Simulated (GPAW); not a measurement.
# TlCl (Pm-3m) in GPAW: notebook

One crystal, TlCl, is run at these levels: r2SCAN, PBE; tasks: band structure, equation of state.

All numbers are computed with GPAW 26.7.0; they aren't measurements. Logs are shortened: lines on timing, memory, paths and dates and some standing lists are left out, and cuts for length are marked. The log counts tension as positive stress, the text compression.

## Step 1: Starting point

It takes space group Pm-3m (No. 221, cubic). Conventional cell: a = 3.834 Å, b = 3.834 Å, c = 3.834 Å, α = 90.00°, β = 90.00°, γ = 90.00°. Tl (site symmetry m-3m) is surrounded by 8 Cl at 3.32 Å. Cl (site symmetry m-3m) has 8 Tl at 3.32 Å as nearest neighbours.

## Step 2: Band structure, r2SCAN, spin-orbit coupling, no magnetisation

Contents of run.py:

```python
import numpy as np
from ase.dft.bandgap import bandgap
from ase.io import read, write
from ase.units import GPa
from gpaw import GPAW, PW
from gpaw.spinorbit import soc_eigenstates

atoms = read('TlCl.xyz')

calc = GPAW(mode=PW(600),
            xc='MGGA_X_R2SCAN+MGGA_C_R2SCAN',
            kpts={'size': (5, 5, 5), 'gamma': True},
            occupations={'name': 'fermi-dirac', 'width': 0.05},
            nbands=19,
            convergence={'density': 1e-05, 'energy': 1e-05},
            maxiter=150,
            txt='gpaw.txt')
atoms.calc = calc
energy = atoms.get_potential_energy()
forces = atoms.get_forces()
stress = atoms.get_stress()
calc.write('gs.gpw')
write('result.traj', atoms)
print(f'Energy: {energy:.6f} eV')
print('Forces (eV/A):')
print(forces.round(4))
print('Stress (GPa):', (stress / GPa).round(3))
print('Fermi level:', round(calc.get_fermi_level(), 4), 'eV')
print(f'Gap: {bandgap(calc)[0]:.4f} eV, direct: {bandgap(calc, direct=True)[0]:.4f} eV')

path = atoms.cell.bandpath('GXMGRX,MR', npoints=60, eps=1e-4)
bs_calc = calc.fixed_density(kpts=path, symmetry='off', nbands=31,
                             convergence={'bands': 'CBM+6.0', 'eigenstates': 1e-6}, txt='bands.txt')
bs = bs_calc.band_structure()
bs.write('bs.json')
print(f'Gap on the path: {bandgap(bs_calc)[0]:.4f} eV')

soc = soc_eigenstates(bs_calc, theta=0, phi=0, ignore_xc_potential=True)
np.savetxt('soc_bands.dat', soc.eigenvalues(), fmt='%.4f')
mesh = soc_eigenstates('gs.gpw', theta=0, phi=0, ignore_xc_potential=True)
np.savetxt('soc_mesh.dat', mesh.eigenvalues(), fmt='%.4f')
print('Fermi level with spin-orbit coupling:', round(mesh.fermi_level, 4), 'eV')
```

Contents of TlCl.xyz:

```xyz
2
Lattice="3.8340000000 0.0000000000 0.0000000000 0.0000000000 3.8340000000 0.0000000000 0.0000000000 0.0000000000 3.8340000000" Properties=species:S:1:pos:R:3 pbc="T T T"
Tl     0.0000000000      0.0000000000      0.0000000000
Cl     1.9170000000      1.9170000000      1.9170000000
```

Potentials or basis: GPAW PAW data sets (gpaw-data 1.2.1), pw.

Command:

```console
$ OMP_NUM_THREADS=1 python run.py
```

gpaw.txt:

```text
__  _  _
 | _ |_)|_||  |
 |__||  | ||/\| - 26.7.0

Input parameters:
  mode=PW(ecut=600.0),
  convergence={'density': 1e-05, 'energy': 1e-05},
  kpts=MonkhorstPack(size=(5, 5, 5), gamma=True),
  maxiter=150,
  nbands=19,
  occupations=Occupations(name='fermi-dirac', width=0.05),
  xc=XC(name='MGGA_X_R2SCAN+MGGA_C_R2SCAN')

Diagonalizing LCAO Hamiltonian
Converting LCAO to pw mode
   .--------.
  /|        |
 * |        |
 | |  Cl    |
 | |        |
 | .--------.
 |/        /
 Tl-------*

Atoms  # Å, Bohr magnetons
|   | symbol |        x |        y |        z |    initial magnetic moments |
|---|--------|----------|----------|----------|-----------------------------|
| 0 |     Tl | 0.000000 | 0.000000 | 0.000000 | ( 0.0000,  0.0000,  0.0000) |
| 1 |     Cl | 1.917000 | 1.917000 | 1.917000 | ( 0.0000,  0.0000,  0.0000) |

Unit cell  # Å
| periodic |        x |        y |        z |  lengths |    angles |
|----------|----------|----------|----------|----------|-----------|
|      yes | 3.834000 | 0.000000 | 0.000000 | 3.834000 | 90.000000 |
|      yes | 0.000000 | 3.834000 | 0.000000 | 3.834000 | 90.000000 |
|      yes | 0.000000 | 0.000000 | 3.834000 | 3.834000 | 90.000000 |

Number of symmetries: 48
Symmetry operations  # r_c * U_cc + t_c -> r_c
|    | kind |            matrix            |
|----|------|------------------------------|
|  0 |  E   |  1, 0, 0,  0, 1, 0,  0, 0, 1 |
|  1 |  σ   |  1, 0, 0,  0, 1, 0,  0, 0,-1 |
|  2 |  σ   |  1, 0, 0,  0, 0, 1,  0, 1, 0 |
|  3 |  C4  |  1, 0, 0,  0, 0, 1,  0,-1, 0 |
|  4 |  C4  |  1, 0, 0,  0, 0,-1,  0, 1, 0 |
|  5 |  σ   |  1, 0, 0,  0, 0,-1,  0,-1, 0 |
|  6 |  σ   |  1, 0, 0,  0,-1, 0,  0, 0, 1 |
|  7 |  C2  |  1, 0, 0,  0,-1, 0,  0, 0,-1 |
|  8 |  σ   |  0, 1, 0,  1, 0, 0,  0, 0, 1 |
|  9 |  C2  |  0, 1, 0,  1, 0, 0,  0, 0,-1 |
| 10 |  C3  |  0, 1, 0,  0, 0, 1,  1, 0, 0 |
| 11 |  S6  |  0, 1, 0,  0, 0, 1, -1, 0, 0 |
| 12 |  S6  |  0, 1, 0,  0, 0,-1,  1, 0, 0 |
| 13 |  C3  |  0, 1, 0,  0, 0,-1, -1, 0, 0 |
| 14 |  C4  |  0, 1, 0, -1, 0, 0,  0, 0, 1 |
| 15 |  S4  |  0, 1, 0, -1, 0, 0,  0, 0,-1 |
| 16 |  C3  |  0, 0, 1,  1, 0, 0,  0, 1, 0 |
| 17 |  S6  |  0, 0, 1,  1, 0, 0,  0,-1, 0 |
| 18 |  σ   |  0, 0, 1,  0, 1, 0,  1, 0, 0 |
| 19 |  C4  |  0, 0, 1,  0, 1, 0, -1, 0, 0 |
| 20 |  C2  |  0, 0, 1,  0,-1, 0,  1, 0, 0 |
| 21 |  S4  |  0, 0, 1,  0,-1, 0, -1, 0, 0 |
| 22 |  S6  |  0, 0, 1, -1, 0, 0,  0, 1, 0 |
| 23 |  C3  |  0, 0, 1, -1, 0, 0,  0,-1, 0 |
| 24 |  S6  |  0, 0,-1,  1, 0, 0,  0, 1, 0 |
| 25 |  C3  |  0, 0,-1,  1, 0, 0,  0,-1, 0 |
| 26 |  C4  |  0, 0,-1,  0, 1, 0,  1, 0, 0 |
| 27 |  σ   |  0, 0,-1,  0, 1, 0, -1, 0, 0 |
| 28 |  S4  |  0, 0,-1,  0,-1, 0,  1, 0, 0 |
| 29 |  C2  |  0, 0,-1,  0,-1, 0, -1, 0, 0 |
| 30 |  C3  |  0, 0,-1, -1, 0, 0,  0, 1, 0 |
| 31 |  S6  |  0, 0,-1, -1, 0, 0,  0,-1, 0 |
| 32 |  C4  |  0,-1, 0,  1, 0, 0,  0, 0, 1 |
| 33 |  S4  |  0,-1, 0,  1, 0, 0,  0, 0,-1 |
| 34 |  S6  |  0,-1, 0,  0, 0, 1,  1, 0, 0 |
| 35 |  C3  |  0,-1, 0,  0, 0, 1, -1, 0, 0 |
| 36 |  C3  |  0,-1, 0,  0, 0,-1,  1, 0, 0 |
| 37 |  S6  |  0,-1, 0,  0, 0,-1, -1, 0, 0 |
| 38 |  σ   |  0,-1, 0, -1, 0, 0,  0, 0, 1 |
| 39 |  C2  |  0,-1, 0, -1, 0, 0,  0, 0,-1 |
| 40 |  σ   | -1, 0, 0,  0, 1, 0,  0, 0, 1 |
| 41 |  C2  | -1, 0, 0,  0, 1, 0,  0, 0,-1 |
| 42 |  C2  | -1, 0, 0,  0, 0, 1,  0, 1, 0 |
| 43 |  S4  | -1, 0, 0,  0, 0, 1,  0,-1, 0 |
| 44 |  S4  | -1, 0, 0,  0, 0,-1,  0, 1, 0 |
| 45 |  C2  | -1, 0, 0,  0, 0,-1,  0,-1, 0 |
| 46 |  C2  | -1, 0, 0,  0,-1, 0,  0, 0, 1 |
| 47 |  i   | -1, 0, 0,  0,-1, 0,  0, 0,-1 |

BZ-sampling:
  Number of BZ points: 125
  Number of IBZ points: 10

  Monkhorst-Pack size: [5, 5, 5]
  Monkhorst-Pack shift: [0, 0, 0]

K-points  # in reciprocal-cell coordinates
|   |                                coordinates |     weight |
|---|--------------------------------------------|------------|
| 0 | (  0.00000000,   0.00000000,   0.00000000) | 0.00800000 |
| 1 | (  0.20000000,   0.00000000,   0.00000000) | 0.04800000 |
| 2 | (  0.20000000,   0.20000000,   0.00000000) | 0.09600000 |
| 3 | (  0.20000000,   0.20000000,   0.20000000) | 0.06400000 |
| 4 | (  0.40000000,   0.00000000,   0.00000000) | 0.04800000 |
| 5 | (  0.40000000,   0.20000000,   0.00000000) | 0.19200000 |
| 6 | (  0.40000000,   0.20000000,   0.20000000) | 0.19200000 |
| 7 | (  0.40000000,   0.40000000,   0.00000000) | 0.09600000 |
| 8 | (  0.40000000,   0.40000000,   0.20000000) | 0.19200000 |
| 9 | (  0.40000000,   0.40000000,   0.40000000) | 0.06400000 |

Plane wave coefficients: 1887
Cutoff: 600.0 eV

Spin-components: 1 (collinear spins)
Bands:           19
Projectors:      11
Spin-degeneracy: 2
Datatype:        complex128

Parallelization:
  kpt:    1
  domain: 1
  band:   1

Density:
  Valence electrons: 20.0
  Components: 1
  Grid points: [24 24 24]
  Charge: 0.0  # |e|

Potential:
  Grid points: [24 24 24]

species:
  Tl:
    name:    Thallium
    Z:       81.0
    valence: 13
    core:    68
    charge:  0.0  # [|e|]
    compensation charges:
      type: gauss
      rc: 0.38  # [Å]
      lmax: 2
    cutoffs:
      filter: 2.11  # [Å]
      core: 2.55  # [Å]
    projectors
    | kind |    occ | energy [eV] | rcut [Å] |
    |------|--------|-------------|----------|
    |   6s |  2.000 |      -9.493 |    1.212 |
    |   6p |  1.000 |      -2.379 |    1.270 |
    |   5d | 10.000 |     -15.517 |    1.191 |
    |    s |        |      17.718 |    1.212 |
    |    p |        |      24.832 |    1.270 |
    |    d |        |      11.695 |    1.191 |

    Using partial waves for Tl as LCAO basis

  Cl:
    name:    Chlorine
    Z:       17.0
    valence: 7
    core:    10
    charge:  0.0  # [|e|]
    compensation charges:
      type: gauss
      rc: 0.25  # [Å]
      lmax: 2
    cutoffs:
      filter: 1.40  # [Å]
      core: 1.49  # [Å]
    projectors
    | kind |    occ | energy [eV] | rcut [Å] |
    |------|--------|-------------|----------|
    |   3s |  2.000 |     -20.689 |    0.794 |
    |   3p |  5.000 |      -8.594 |    0.794 |
    |    s |        |       6.523 |    0.794 |
    |    p |        |      18.617 |    0.794 |
    |    d |        |       0.000 |    0.794 |

    Using partial waves for Cl as LCAO basis

Reference energy: -562599.929667  # eV

eigensolver:
  PPCG
  Converge bands: occupied
  niter=2

density mixing:
  MSR1-Mixer
  Pratt-step length: 0.05
  Maximum mixing coefficient: 0.75
  Old densities: 10
  SVD Regularization: 0.005
  Good broyden scale: 1.0
  Trust region scale: 1.0
  Backstep threshold: 4.0
  History deletion threshold: 6.0
  Fourier metric: weight=20.0, sigma=0.015

occupation numbers:
  Fermi-Dirac:
    width: 0.0500  # eV

poisson solver:
  ecut: 4800.0  # eV

xc functional:
  name: MGGA_X_R2SCAN+MGGA_C_R2SCAN with 2 nearest neighbor stencil

convergence criteria:
- Maximum integral of absolute [dens]ity change: 1e-05 electrons / valence electron
- Maximum [total energy] change in last 3 cyles: 1e-05 eV / valence electron
- Maximum integral of absolute [eigenst]ate change: 4e-08 eV^2 / valence electron
maximum number of iterations: 150

SCF iterations
|iter     | |      energy | eigst |  dens |
|---------|-|-------------|-------|-------|
|iter:   1| |  -31.463855 | -0.62 |       |
|iter:   2| |  -27.566855 | -1.09 | -1.34 |
|iter:   3| |-181807.410089 | +4.23 | -1.31 |
|iter:   4| |   -2.129348 | +1.75 | +1.42 |
|iter:   5| |  -27.072506 | +1.39 | -0.35 |
|iter:   6| |  -27.311797 | -0.21 | -1.43 |
|iter:   7| |  -27.320090 | -2.00 | -1.57 |
|iter:   8| |  -27.326906 | -2.91 | -1.66 |
|iter:   9| |  -27.328647 | -3.79 | -2.19 |
|iter:  10| |  -27.326355 | -3.97 | -2.36 |
|iter:  11| |  -27.326171 | -4.75 | -2.62 |
|iter:  12| |  -27.326152 | -4.99 | -2.97 |
|iter:  13| |  -27.326153c| -6.18 | -3.87 |
|iter:  14| |  -27.326153c| -7.64c| -4.71 |
|iter:  15| |  -27.326153c| -8.12c| -5.42c|

Converged in 15 steps
Energy contributions relative to reference atoms: (reference = -562599.929667)

Energy contributions:
  Kinetic:          18.584875
  Coulomb:         -18.273389
  Zero:             -0.080003
  External:          0.000000
  Xc:              -27.557636
  Entropy:          -0.000000
  Spinorbit:         0.000000
  ----------------------------
  Free energy:     -27.326153
  Extrapolated:    -27.326153

dipole moment: (-15.849950, -15.849950, -15.849950)  # |e|*Ang

Fermi level: 4.805
Eigenvalues  # (at kpt = [0.000, 0.000, 0.000])
| band index |      eig [eV] | occ [0-2] |
|------------|---------------|-----------|
|          0 |       -11.432 |     2.000 |
|        ... |               |           |
|          2 |        -7.305 |     2.000 |
|          3 |        -7.058 |     2.000 |
|          4 |        -7.058 |     2.000 |
|          5 |        -7.058 |     2.000 |
|          6 |        -1.467 |     2.000 |
|          7 |         1.367 |     2.000 |
[... 9 lines left out ...]
|         17 |        17.606 |     0.000 |
|         18 |        17.606 |     0.000 |

Gap: 3.260 eV
Transition (v -> c):
  (s=0, k=4, n=9, [0.40, 0.00, 0.00]) -> (s=0, k=4, n=10, [0.40, 0.00, 0.00])
No difference between direct/indirect transitions

Forces  # eV/Ang
|        x |        y |        z |
|----------|----------|----------|
| -0.00000 | -0.00000 |  0.00000 |  # Tl   0
| -0.00000 | -0.00000 | -0.00000 |  # Cl   1

Stress tensor  # eV/Ang^3
|        x |        y |        z |
|----------|----------|----------|
| 0.000442 | 0.000000 | 0.000000 |
| 0.000000 | 0.000442 | 0.000000 |
| 0.000000 | 0.000000 | 0.000442 |

# Writing to gs.gpw (mode='')
```

It took 93 s on 1 thread of Intel Xeon at 2.70GHz, shared host; peak memory 0.4 GiB.

Results:

- Free energy: -27.3262 eV
- Pressure: -0.1 GPa
- Band gap along the path: 1.71 eV, indirect (least direct gap 2.21 eV)

Levels at the corners of the path, in eV from the valence-band top:
| point | band 16 | band 17 | band 18 | band 19 | band 20 | band 21 | band 22 | band 23 | band 24 | band 25 |
| --- | --- | --- | --- | --- | --- | --- | --- | --- | --- | --- |
| Γ | -1.80 | -1.58 | -1.58 | -1.58 | -1.58 | 6.37 | 6.37 | 8.29 | 8.29 | 8.29 |
| X | -1.27 | -1.17 | -1.17 | 0.00 | 0.00 | 2.21 | 2.21 | 6.27 | 6.27 | 7.65 |
| M | -3.17 | -3.07 | -3.07 | -1.18 | -1.18 | 4.38 | 4.38 | 5.75 | 5.75 | 8.99 |
| Γ | -1.80 | -1.58 | -1.58 | -1.58 | -1.58 | 6.37 | 6.37 | 8.29 | 8.29 | 8.29 |
| R | -2.14 | -2.14 | -2.14 | -2.07 | -2.07 | 1.71 | 1.71 | 3.35 | 3.35 | 3.35 |
| X | -1.27 | -1.17 | -1.17 | 0.00 | 0.00 | 2.21 | 2.21 | 6.27 | 6.27 | 7.65 |
| M | -3.17 | -3.07 | -3.07 | -1.18 | -1.18 | 4.38 | 4.38 | 5.75 | 5.75 | 8.99 |
| R | -2.14 | -2.14 | -2.14 | -2.07 | -2.07 | 1.71 | 1.71 | 3.35 | 3.35 | 3.35 |

Caveat: spin-orbit coupling was added after a scalar SCF, so levels and gaps hold it while energy, forces, pressure and moments don't; this program's spin-orbit splittings come out too wide for heavy elements; the PAW data sets were made with another functional, which shifts forces and pressure a little.

## Step 3: Band structure, r2SCAN, spin-orbit coupling, no magnetisation

Edit run.py of step 2 so:

```diff
@@ -2,3 +2,4 @@
 from ase.dft.bandgap import bandgap
-from ase.io import read, write
+from ase.io import write
+from ase.spacegroup import crystal
 from ase.units import GPa
@@ -7,3 +8,10 @@
 
-atoms = read('TlCl.xyz')
+# Tl 1a
+# Cl 1b
+atoms = crystal(['Tl', 'Cl'],
+                basis=[[0.0, 0.0, 0.0],
+                       [0.5, 0.5, 0.5]],
+                spacegroup=221, setting=1,  # Pm-3m
+                cellpar=[3.834, 3.834, 3.834, 90.0, 90.0, 90.0],
+                primitive_cell=True)
 
@@ -11,3 +19,3 @@
             xc='MGGA_X_R2SCAN+MGGA_C_R2SCAN',
-            kpts={'size': (5, 5, 5), 'gamma': True},
+            kpts={'size': (6, 6, 6), 'gamma': True},
             occupations={'name': 'fermi-dirac', 'width': 0.05},
@@ -37,5 +45,5 @@
 
-soc = soc_eigenstates(bs_calc, theta=0, phi=0, ignore_xc_potential=True)
+soc = soc_eigenstates(bs_calc, theta=54.7, phi=45, ignore_xc_potential=True)
 np.savetxt('soc_bands.dat', soc.eigenvalues(), fmt='%.4f')
-mesh = soc_eigenstates('gs.gpw', theta=0, phi=0, ignore_xc_potential=True)
+mesh = soc_eigenstates('gs.gpw', theta=54.7, phi=45, ignore_xc_potential=True)
 np.savetxt('soc_mesh.dat', mesh.eigenvalues(), fmt='%.4f')
```

Potentials or basis: GPAW PAW data sets (gpaw-data 1.2.1), pw.

Command:

```console
$ OMP_NUM_THREADS=1 python run.py
```

Run time: 2.7 min. Hardware: 1 thread of Arm Neoverse V1, shared host; peak memory 0.41 GiB.

Results (log left out):

| Quantity | Value |
| --- | --- |
| Free energy | -27.3257 eV |
| Pressure | -0.1 GPa |
| Band gap on the k mesh | 1.77 eV, indirect (least direct gap 2.23 eV) |
| Band gap along the path | 1.71 eV, indirect (least direct gap 2.21 eV) |

Levels at the corners of the path, in eV from the valence-band top:
```tsv
point	band 16	band 17	band 18	band 19	band 20	band 21	band 22	band 23	band 24	band 25
Γ	-1.80	-1.58	-1.58	-1.58	-1.58	6.37	6.37	8.29	8.29	8.29
X	-1.27	-1.17	-1.17	0.00	0.00	2.21	2.21	6.27	6.27	7.65
M	-3.17	-3.07	-3.07	-1.18	-1.18	4.38	4.38	5.75	5.75	8.99
Γ	-1.80	-1.58	-1.58	-1.58	-1.58	6.37	6.37	8.29	8.29	8.29
R	-2.14	-2.14	-2.14	-2.07	-2.07	1.71	1.71	3.35	3.35	3.35
X	-1.27	-1.17	-1.17	0.00	0.00	2.21	2.21	6.27	6.27	7.65
M	-3.17	-3.07	-3.07	-1.18	-1.18	4.38	4.38	5.75	5.75	8.99
R	-2.14	-2.14	-2.14	-2.07	-2.07	1.71	1.71	3.35	3.35	3.35
```

Caveat: spin-orbit coupling was added after a scalar SCF, so levels and gaps hold it while energy, forces, pressure and moments don't; this program's spin-orbit splittings come out too wide for heavy elements; the PAW data sets were made with another functional, which shifts forces and pressure a little.

## Step 4: Equation of state, PBE

Contents of run.py:

```python
from ase import Atoms
from ase.eos import EquationOfState
from ase.io import Trajectory
from ase.units import GPa
from gpaw import GPAW, PW

atoms = Atoms(['Tl', 'Cl'],
              cell=[[3.834, 0.0, 0.0],
                    [0.0, 3.834, 0.0],
                    [0.0, 0.0, 3.834]],
              scaled_positions=[[0.0, 0.0, 0.0],
                                [0.5, 0.5, 0.5]],
              pbc=True)

traj = Trajectory('eos.traj', 'w')
volumes, energies = [], []
for x in [0.94, 0.96, 0.98, 1.0, 1.02, 1.04, 1.06]:
    a = atoms.copy()
    a.set_cell(atoms.cell * x**(1 / 3), scale_atoms=True)
    calc = GPAW(mode=PW(600),
                xc='PBE',
                kpts={'size': (6, 6, 6), 'gamma': True},
                occupations={'name': 'fermi-dirac', 'width': 0.05},
                nbands=19,
                convergence={'density': 1e-05, 'energy': 1e-05},
                maxiter=150,
                txt=f'eos-{x:.2f}.txt')
    a.calc = calc
    energies.append(a.get_potential_energy(force_consistent=True))
    volumes.append(a.get_volume())
    p = -a.get_stress()[:3].mean() / GPa
    calc.write(f'eos-{x:.2f}.gpw')
    traj.write(a)
    print(f'{x:.2f} {volumes[-1]:10.4f} A^3 {energies[-1]:14.6f} eV {p:9.3f} GPa', flush=True)

v0, e0, B = EquationOfState(volumes, energies, eos='birchmurnaghan').fit()
print(f'V0 = {v0:.4f} A^3, E0 = {e0:.6f} eV, B0 = {B / GPa:.2f} GPa')
```

Command:

```console
$ OMP_NUM_THREADS=1 python run.py
```

Wall time 92 s (1 thread of Arm Neoverse V1, shared host); peak memory 0.24 GiB.

Results (log left out):

| Property | Result |
| --- | --- |
| Equilibrium volume | 29.57 Å³/atom |
| Bulk modulus | 22 GPa |
| Pressure derivative of the bulk modulus | 5.1 |

Energy against volume, from the lowest point:
```
volume (Å³/atom)  energy (meV/atom)
          26.488              27.68
          27.052              17.62
          27.615              10.11
          28.179               4.82
          28.743               1.53
          29.306               0.00
          29.870               0.05
```

## Step 5: Overview

```csv
task,level,spin,k mesh,band path,band points,spin axis theta (degrees),spin axis phi (degrees),pressure (GPa)
band structure,r2SCAN,"SOC, no magnetisation",5 × 5 × 5,"GXMGRX,MR",60,0,0,-0.1
band structure,r2SCAN,"SOC, no magnetisation",6 × 6 × 6,"GXMGRX,MR",60,54.7,45,-0.1
equation of state,PBE,off,6 × 6 × 6,-,-,-,-,-
```

Alike in all rows: potentials or basis GPAW PAW data sets (gpaw-data 1.2.1), pw; cell as given; cutoff (eV) 600; smearing fermi-dirac 0.05 eV.

Caveats: spin-orbit coupling was added after a scalar SCF, so levels and gaps hold it while energy, forces, pressure and moments don't (some runs); this program's spin-orbit splittings come out too wide for heavy elements (some runs); the PAW data sets were made with another functional, which shifts forces and pressure a little (some runs).

Total energies depend on the potentials used, so only differences within one code and one set of settings carry meaning.
